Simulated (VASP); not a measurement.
KNbO3:

```
Nb K O
1.0
     3.99600    0.00000    0.00000
     0.00000    3.99600    0.00000
     0.00000    0.00000    4.06300
Nb K O
1 1 3
Cartesian
  1.9980 1.9980 2.0315
  0.0000 0.0000 0.0731
  0.0000 1.9980 2.1940
  1.9980 0.0000 2.1940
  1.9980 1.9980 0.1788
```

Measurements of this composition are mostly on another form, of space group No. 38.

* Program: VASP 6.6.1
* Task: relaxation of cell and atoms
* Functional: PBE
* Potentials or basis: VASP PAW PBE potentials, release 64 (Nb_sv, K_sv, O)
* Cutoff: 600 eV
* k mesh: 5 × 5 × 5
* Occupations: fermi-dirac, width 0.05 eV
* Spin: no spin polarisation

At the start: pressure 3.0 GPa; volume 12.98 Å³/atom.

Task: How do energy, volume and symmetry change on relaxing?

Result: Over 19 steps the energy falls by 4.8 meV/atom and the volume is 13.41 Å³/atom (+3.3 %); space group P4mm (No. 99, to 0.05 Å).

The path:
```csv
step,energy change (eV),largest force (eV/Å),pressure (GPa),volume (Å³)
1,0.0000,0.1681,3.03,64.88
2,0.0050,0.6829,-3.28,67.20
3,-0.0119,0.2740,0.04,65.92
4,-0.0162,0.1491,-0.09,66.19
5,-0.0190,0.1163,-0.20,66.67
6,-0.0213,0.0726,-0.14,66.77
7,-0.0217,0.1230,-0.08,66.85
8,-0.0226,0.0650,0.17,66.85
9,-0.0229,0.0920,0.45,66.86
10,-0.0234,0.0622,0.12,67.02
11,-0.0235,0.0599,-0.06,67.10
12,-0.0235,0.0600,-0.04,67.09
13,-0.0236,0.0528,-0.04,67.09
14,-0.0239,0.0282,-0.04,67.07
15,-0.0238,0.0851,-0.05,67.04
16,-0.0240,0.0406,-0.05,67.06
17,-0.0240,0.0567,0.15,67.01
18,-0.0240,0.0115,0.04,67.04
19,-0.0240,0.0096,0.05,67.04
```

Final structure:
```
CELL_PARAMETERS angstrom
3.99301 0.00000 0.00000
0.00000 3.99301 0.00000
0.00000 0.00000 4.20458
ATOMIC_POSITIONS crystal
Nb 0.50000 0.50000 0.49232
K 0.00000 0.00000 0.01057
O 0.00000 0.50000 0.54196
O 0.50000 0.00000 0.54196
O 0.50000 0.50000 0.05519
```

Timing: the PBE cell relaxation behind this (5 atoms in its input) took 5.4 min of wall time on one MPI rank of AMD EPYC 7R43 (Zen 3). The command was `mpirun -np 1 vasp_std > vasp.out`. The host was shared with other jobs, which can slow a run.
